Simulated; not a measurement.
# MnPd (Pm-3m): further runs

The runs below take MnPd through single point, equation of state, with HSE06.

Program: an electronic-structure code. These are calculated values, not measurements. Logs are shortened: lines on timing, memory, paths and dates and some standing lists are left out, and cuts for length are marked.

## Step 1: Starting point

The structure is cubic, space group Pm-3m (No. 221). The conventional cell has a = 3.110 Å, b = 3.110 Å, c = 3.110 Å, α = 90.00°, β = 90.00°, γ = 90.00°. Around Pd (site symmetry m-3m) lie 8 Mn at 2.69 Å. Mn (site symmetry m-3m) has 8 Pd at 2.69 Å as nearest neighbours.

The cell comes from a database or a generator and needn't be the stable form of this composition.

## Step 2: Single point, HSE06, collinear spin, ferromagnetic start, 14.14 Å³/atom (volume scaled by 0.94)

input reads:

```
crystal:
  lattice:
    - [3.0466353247, 0.0, 0.0]
    - [0.0, 3.0466353247, 0.0]
    - [0.0, 0.0, 3.0466353247]
  atoms:
    - { symbol: Pd, position: [0.5, 0.5, 0.5] }
    - { symbol: Mn, position: [0.0, 0.0, 0.0], spin: 4.0 }
hamiltonian:
  xc: hse06
  pseudopotentials: { kind: paw }
magnetization:
  spin_polarized: true
kpoints:
  mp_grid: { grid: [6, 6, 6] }
scf:
  occupations: { method: fermi_dirac, width: 0.05 }
output:
  forces: true
  stress: true
  eigenvalues: true
```

Potentials or basis: built-in PAW.

The program printed:

```text
Warning: output.stress: scf.convergence.dr2_threshold = 1e-7 eV (the SCF's general default) is looser than the 2e-10 eV advised for a printed stress (1e-10 eV for each atom of the cell: 2). What an SCF threshold leaves in a stress goes as its square root, and in the free energy as the threshold itself, and one threshold admits the most on a small cell: of the crystals measured, under no hybrid functional and no lock of the moments, on runs that ended without the residual-converged pass, on stresses that held no estimate of that error, the worst erred by over 100 MPa in a component at 1e-7 eV an atom and by under 5 at 1e-10. Set scf.convergence.dr2_threshold to 2e-10 eV or tighter. The threshold is an SCF's pass mark: one that does not reach it within its budget of iterations ends unconverged, or closes short of it on a stop that the run arms, and scf.convergence.dr2_threshold's page says what that costs each kind of run
Warning: output.stress: scf.exx.energy_threshold = 1e-6 eV is looser than the 2e-8 eV advised for a stress under a hybrid functional (1e-8 eV for each atom of the cell: 2). Every SCF of the exchange loop can meet its threshold on dr2 while the loop round them stops early: no threshold on dr2 bounds what that leaves in the stress. Set scf.exx.energy_threshold to 2e-8 eV or tighter. The threshold is the loop's pass mark: a loop that does not reach it within its budget of cycles ends unconverged, and scf.exx.energy_threshold's page has the law
GPUs: using 1 of 1 available (devices: 1).
Engine: dft, x86_64-unknown-linux-gnu
Pseudopotentials: kind: paw
Pseudopotential: Pd, paw, valence charge 18, recommended cutoff 420 eV (normal), Pd.paw
Pseudopotential: Mn, paw, valence charge 15, recommended cutoff 420 eV (normal), Mn.paw
Functional definition: HSE06
  parameter a = 0.25
  parameter omega = 0.11/bohr
  exchange = pbe_x - a*pbe_x_sr(omega) + a*exact_x_sr(omega)
  correlation = pbe_c
device memory: the entry about to start is reckoned to put 0.9 GiB on a device that reports 32.4 GiB free (of which the cap on the GPU budget leaves the run 18.0 GiB)
GPU FFT provider: cuFFT
GPU libraries: cuBLAS 13.8.2, cuFFT 12.4.0, cuSOLVER 12.3.4
Crystal: 2 atoms, lattice volume = 28.279 Å³
Basis set: ecut = 420 eV, 515 PW (Γ), exchange–correlation on 48×48×48 points (8 copies of the dense FFT grid, shifted against one another)
Bands: 23, of which v1, the nominal top of the filled ones, is band 17 counted from 1 (16 counted from 0)
Symmetry: 48 space group operations
Space group: Pm-3m (ITA 221), of the structure as read, at distance tolerance 3.0e-5 Å
Magnetic group: BNS 221.92 (UNI 1594), of the structure as read, at distance tolerance 3.0e-5 Å
k-points: 20 of 216
Non-local potential: Pd, projectors of the file, l = 0: 2, l = 1: 2, l = 2: 2, l = 3: 1
Non-local potential: Mn, projectors of the file, l = 0: 3, l = 1: 2, l = 2: 3, l = 3: 1
PAW form: soft (Blöchl's): semilocal exchange-correlation on the pseudo side does not see the compensation charge
PAW frozen core: Pd, regenerated for the run's functional, and the local potential with it (the file was generated under x = pbe(κ = 0.804, μ = 0.2195149727645171), c = pbe(β = 0.06672455060314922))
PAW frozen core: Mn, regenerated for the run's functional, and the local potential with it (the file was generated under x = pbe(κ = 0.804, μ = 0.2195149727645171), c = pbe(β = 0.06672455060314922))
PAW one-centre angular grid: Pd, 590 points (default); XC on 64 Gauss nodes
PAW one-centre angular grid: Mn, 590 points (default); XC on 64 Gauss nodes
Initial density: superposition of atomic densities (chi_scale 0.1, normalization cell)
Starting moments: Σ|m| = 4 μB on 1 of 2 sites
Initial wavefunctions: pseudopotential atomic-orbital guess
GPU buffer pool allocated for 13824 grid points (all kernels)
[... 75 lines left out ...]
SCF iter   5: F=-10874.448919 eV  HF=-10874.448919 eV  |F-HF|=3.99e-9  |Δ(HF+E_count)|=   3.18e-9  Δρ=3.39e-6 (↑3.39e-6 ↓1.32e-6)  dr2=4.92e-9  dr2_m=8.27e-10  M=4.825 μB ∫|m|=4.923 μB  ethr=1.40e-11  ⟨swp⟩=3.9  Hψ=2376  notcnv=0
SCF 4 converged in 5 iterations: F = -10874.448919 eV  dr2 = 4.92e-9
  Residual-converged pass: ⟨swp⟩=2.2  Hψ=1241  notcnv=0  max |occ|·‖R‖ = 2.4e-6 eV (tolerance 2.4e-6 eV)  dr2=4.93e-9  dr2_m=8.30e-10  dr2_onsite=3.19e-10  max |Δocc| = 4.6e-13
hybrid outer 3: dexx = +1.516e-7 eV, tail = 1.31e-8 eV, Δε = 1.05e-3 eV (about 2.41e-4 eV left of the loop's levels), ΔF = 4.44e-27 eV/Å (tail 2.33e-27)
this state was not tested for a lower state beside it, because the functional holds exact exchange (a hybrid, or Hartree-Fock), whose exchange loop this test does not read (fock_operator); the stability check (scf.self_checks: high) cannot read this state: a pseudopotential is PAW: the check reads norm-conserving sets alone
hybrid SCF converged: 3 outer / 20 inner (+14 warm-up), last move |dexx| = 1.52e-7 eV, tail = 1.31e-8 eV
Magnetization: 4.8252 μB (18.9126 up, 14.0874 down)
Absolute magnetization: 4.9230 μB (∫|ρ↑−ρ↓|, with the PAW one-centre terms)
Spin contamination: 0.1223 ħ² per cell (⟨S²⟩ above its minimum at these occupations)
Per-site moments (μB) at R_I (Å): [(0.4363549844972067, 1.0883662297436163), (4.253314245336788, 1.0883662297436163)]
Free energy (F): -10874.448919 eV
Frozen-core exchange: fock
Harris-Foulkes:  -10874.448919 eV  (|F-HF|=3.99e-9)
Internal energy: -10874.440672 eV  (E = F + TS)
E sigma→0 (E₀):  -10874.444795 eV
Entropy (-TS):   -0.008246 eV (-4.123 meV/atom)
Fermi energy:    18.569051 eV
--- Per-component energies (eV) ---
  E_band       = -444.874218
  E_kinetic    = 818.261663
  E_local      = -3582.641457  (includes V_loc(G=0)·N_el)
  E_nonlocal   = 467.834478
  E_hartree    = 1469.076591
  E_xc         = -226.088956
  E_vxc        = -283.384822  (∫ρ·V_xc dr)
  E_exx        = -137.640214  (= α·E_x^exact, valence–valence)
  E_paw        = -4978.007643  (= ΣΔE_a)
  E_vpaw       = -527.813929  (= ΣTr[D̂ρ^β])
  E_aug_tail   = 0.000223  (compensation charges beyond the density's cutoff)
  E_ewald      = -4704.482855
  E_core_change = -0.752502  (= ΣΔE_core)
  E_smearing   = -0.008246  (= −TS)
  E_closure    = -0.000000  (closes the sum)
  Σ components = -10874.448919   (vs F -10874.448919, Δ=-1.82e-12)
--- Forces (eV/Å), atoms counted from 1 ---
  atom   1  Pd    -0.00000000    -0.00000000    -0.00000000
  atom   2  Mn     0.00000000    -0.00000000    -0.00000000
  max |Σ_I F_I| component: 6.46e-27 eV/Å
--- Stress (GPa, compression-positive) ---
       14.369988      -0.000000       0.000000
        0.000000      14.369988       0.000000
        0.000000       0.000000      14.369988
  P = ⅓ Tr σ = 14.3700 GPa (143.700 kbar)
--- Band table (eV; the first three rows and the last of 40) ---
  k-point 0 ↑: bands = ["-71.2661", "-68.8234", "-36.2226", "-36.2226", "-36.2226", "-35.6022", "-35.6022", "-35.6022", "8.9963", "11.0278", "11.0278", "13.3987", "13.3987", "13.3987", "14.9554", "14.9554", "16.3863", "16.3863", "16.3863", "27.1514", "27.1514", "27.1514", "34.1575"]
  k-point 1 ↑: bands = ["-71.2645", "-68.8229", "-36.2255", "-36.2117", "-36.2117", "-35.6334", "-35.6112", "-35.6112", "9.5783", "11.2694", "11.3418", "13.4179", "13.4179", "13.5689", "14.6737", "15.0791", "15.8691", "15.8691", "16.1851", "24.5899", "28.2818", "28.2818", "33.8748"]
  k-point 2 ↑: bands = ["-71.2614", "-68.8218", "-36.2290", "-36.1887", "-36.1887", "-35.6973", "-35.6301", "-35.6301", "11.0479", "11.9458", "12.0226", "13.5594", "13.5594", "13.9147", "14.0259", "14.8735", "14.8735", "15.5151", "15.6672", "20.5808", "31.0418", "31.0418", "33.3034"]
  k-point 19 ↓: bands = ["-70.7222", "-62.9903", "-35.1399", "-35.1399", "-35.1399", "-29.9363", "-29.9363", "-29.9363", "12.9688", "12.9688", "12.9688", "17.0911", "17.0911", "18.3140", "18.3140", "18.3140", "23.5926", "23.5926", "28.3606", "28.3606", "28.3606", "28.5427", "28.5641"]
```

It took 49 s on 1 × NVIDIA H100 80GB HBM3 with 2 threads of AMD EPYC 7R13 (Zen 3), shared host; peak memory 2.1 GiB.

Results:

| Item | Value |
| --- | --- |
| Free energy | -10874.4489 eV |
| Pressure | 14.4 GPa |
| Band gap on the k mesh | none (metal or under the smearing width) |
| Net moment | 4.83 μB per cell |
| Absolute moment | 4.92 μB per cell |
| Site moments | Pd +0.44; Mn +4.25 μB |

Caveat: the magnetic or orbital state may not be the lowest; the pressure holds a Pulay correction of +0.3 GPa for the finite cutoff; the PAW data sets come from PBE, with cores solved anew for the run's functional, which leaves a small shift of forces and pressure; the thresholds are loose for stress.

## Step 3: Single point, HSE06, collinear spin, ferromagnetic start, 14.44 Å³/atom (volume scaled by 0.96)

input: that of step 2 with these lines changed.

```diff
@@ -2,5 +2,5 @@
   lattice:
-    - [3.0466353247, 0.0, 0.0]
-    - [0.0, 3.0466353247, 0.0]
-    - [0.0, 0.0, 3.0466353247]
+    - [3.06809121, 0.0, 0.0]
+    - [0.0, 3.06809121, 0.0]
+    - [0.0, 0.0, 3.06809121]
   atoms:
```

Potentials or basis: built-in PAW.

It took 31 s on 1 × NVIDIA H100 80GB HBM3 with 2 threads of AMD EPYC 7R13 (Zen 3), shared host; peak memory 2.1 GiB.

The run converged. Its results:

```yaml
Free_energy: -10874.4959 eV
Pressure: 10.7 GPa
Band_gap_on_the_k_mesh: none (metal or under the smearing width)
Net_moment: 4.84 μB per cell
Absolute_moment: 4.94 μB per cell
Site_moments: Pd +0.43; Mn +4.28 μB
```

Caveat: the magnetic or orbital state may not be the lowest; the pressure holds a Pulay correction of +0.3 GPa for the finite cutoff; the PAW data sets come from PBE, with cores solved anew for the run's functional, which leaves a small shift of forces and pressure; the thresholds are loose for stress.

## Step 4: Single point, HSE06, collinear spin, ferromagnetic start, 14.74 Å³/atom (volume scaled by 0.98)

input: that of step 3 with these lines changed.

```diff
@@ -2,5 +2,5 @@
   lattice:
-    - [3.06809121, 0.0, 0.0]
-    - [0.0, 3.06809121, 0.0]
-    - [0.0, 0.0, 3.06809121]
+    - [3.0892511284, 0.0, 0.0]
+    - [0.0, 3.0892511284, 0.0]
+    - [0.0, 0.0, 3.0892511284]
   atoms:
@@ -21 +21,5 @@
   eigenvalues: true
+  write_density: true
+  write_potential: true
+  elf: true
+  volumetric_format: npy
```

Wall time 34 s (1 × NVIDIA H100 80GB HBM3 with 2 threads of AMD EPYC 7R13 (Zen 3), shared host); peak memory 2.1 GiB.

The run converged. Its results:

```
Free energy            : -10874.5302 eV
Pressure               : 7.7 GPa
Band gap on the k mesh : none (metal or under the smearing width)
Net moment             : 4.85 μB per cell
Absolute moment        : 4.94 μB per cell
Site moments           : Pd +0.40; Mn +4.32 μB
```

Caveat: the magnetic or orbital state may not be the lowest; the PAW data sets come from PBE, with cores solved anew for the run's functional, which leaves a small shift of forces and pressure; the thresholds are loose for stress.

## Step 5: Single point, HSE06, collinear spin, ferromagnetic start, 15.04 Å³/atom

input: that of step 4 with these lines changed.

```diff
@@ -2,5 +2,5 @@
   lattice:
-    - [3.0892511284, 0.0, 0.0]
-    - [0.0, 3.0892511284, 0.0]
-    - [0.0, 0.0, 3.0892511284]
+    - [3.11012508, 0.0, 0.0]
+    - [0.0, 3.11012508, 0.0]
+    - [0.0, 0.0, 3.11012508]
   atoms:
```

It took 29 s on 1 × NVIDIA H100 80GB HBM3 with 2 threads of AMD EPYC 7R13 (Zen 3), shared host; peak memory 2.1 GiB.

It converged, with:

```yaml
Free_energy: -10874.5543 eV
Pressure: 5.1 GPa
Band_gap_on_the_k_mesh: none (metal or under the smearing width)
Net_moment: 4.85 μB per cell
Absolute_moment: 4.94 μB per cell
Site_moments: Pd +0.37; Mn +4.35 μB
```

Caveat: the magnetic or orbital state may not be the lowest; the PAW data sets come from PBE, with cores solved anew for the run's functional, which leaves a small shift of forces and pressure; the thresholds are loose for stress.

## Step 6: Single point, HSE06, collinear spin, ferromagnetic start, 15.34 Å³/atom (volume scaled by 1.02)

input: that of step 5 with these lines changed.

```diff
@@ -2,5 +2,5 @@
   lattice:
-    - [3.11012508, 0.0, 0.0]
-    - [0.0, 3.11012508, 0.0]
-    - [0.0, 0.0, 3.11012508]
+    - [3.1307225351, 0.0, 0.0]
+    - [0.0, 3.1307225351, 0.0]
+    - [0.0, 0.0, 3.1307225351]
   atoms:
@@ -21,5 +21 @@
   eigenvalues: true
-  write_density: true
-  write_potential: true
-  elf: true
-  volumetric_format: npy
```

Potentials or basis: built-in PAW.

Wall time 22 s (1 × NVIDIA H100 80GB HBM3 with 2 threads of AMD EPYC 7R13 (Zen 3), shared host); peak memory 2.1 GiB.

The run converged. Its results:

```
Free energy            : -10874.5686 eV
Pressure               : 2.6 GPa
Band gap on the k mesh : none (metal or under the smearing width)
Net moment             : 4.85 μB per cell
Absolute moment        : 4.94 μB per cell
Site moments           : Pd +0.34; Mn +4.38 μB
```

Caveat: the magnetic or orbital state may not be the lowest; the PAW data sets come from PBE, with cores solved anew for the run's functional, which leaves a small shift of forces and pressure; the thresholds are loose for stress.

## Step 7: Single point, HSE06, collinear spin, ferromagnetic start, 15.64 Å³/atom (volume scaled by 1.04)

input: that of step 6 with these lines changed.

```diff
@@ -2,5 +2,5 @@
   lattice:
-    - [3.1307225351, 0.0, 0.0]
-    - [0.0, 3.1307225351, 0.0]
-    - [0.0, 0.0, 3.1307225351]
+    - [3.1510524719, 0.0, 0.0]
+    - [0.0, 3.1510524719, 0.0]
+    - [0.0, 0.0, 3.1510524719]
   atoms:
```

Run time: 24 s. Hardware: 1 × NVIDIA H100 80GB HBM3 with 2 threads of AMD EPYC 7R13 (Zen 3), shared host; peak memory 2.3 GiB.

It converged, with:

- Free energy: -10874.5744 eV
- Pressure: 0.3 GPa
- Band gap on the k mesh: none (metal or under the smearing width)
- Net moment: 4.85 μB per cell
- Absolute moment: 4.94 μB per cell
- Site moments: Pd +0.32; Mn +4.40 μB

Caveat: the magnetic or orbital state may not be the lowest; the PAW data sets come from PBE, with cores solved anew for the run's functional, which leaves a small shift of forces and pressure; the thresholds are loose for stress.

## Step 8: Single point, HSE06, collinear spin, ferromagnetic start, 15.94 Å³/atom (volume scaled by 1.06)

input: that of step 7 with these lines changed.

```diff
@@ -2,5 +2,5 @@
   lattice:
-    - [3.1510524719, 0.0, 0.0]
-    - [0.0, 3.1510524719, 0.0]
-    - [0.0, 0.0, 3.1510524719]
+    - [3.1711234109, 0.0, 0.0]
+    - [0.0, 3.1711234109, 0.0]
+    - [0.0, 0.0, 3.1711234109]
   atoms:
@@ -21 +21,5 @@
   eigenvalues: true
+  write_density: true
+  write_potential: true
+  elf: true
+  volumetric_format: npy
```

Wall time 23 s (1 × NVIDIA H100 80GB HBM3 with 2 threads of AMD EPYC 7R13 (Zen 3), shared host); peak memory 2.3 GiB.

The run converged. Its results:

```yaml
Free_energy: -10874.5714 eV
Pressure: -1.8 GPa
Band_gap_on_the_k_mesh: none (metal or under the smearing width)
Net_moment: 4.85 μB per cell
Absolute_moment: 4.94 μB per cell
Site_moments: Pd +0.30; Mn +4.42 μB
```

Caveat: the magnetic or orbital state may not be the lowest; the PAW data sets come from PBE, with cores solved anew for the run's functional, which leaves a small shift of forces and pressure; the thresholds are loose for stress.

## Step 9: Equation of state, HSE06, collinear spin, ferromagnetic start

Potentials or basis: built-in PAW.

No new run: the results of the series are fitted here.

Results:

```yaml
Equilibrium_volume: 15.69 Å³/atom
Bulk_modulus: 110 GPa
Pressure_derivative_of_the_bulk_modulus: "3.9 (rough: it moves with the points fitted)"
```

Energy against volume, from the lowest point:
```tsv
volume (Å³/atom)	energy (meV/atom)
14.139	62.72
14.440	39.23
14.741	22.08
15.042	10.05
15.343	2.86
15.644	0.00
15.944	1.49
```

Caveat: the magnetic or orbital state may not be the lowest; the PAW data sets were made with another functional, which shifts forces and pressure a little.
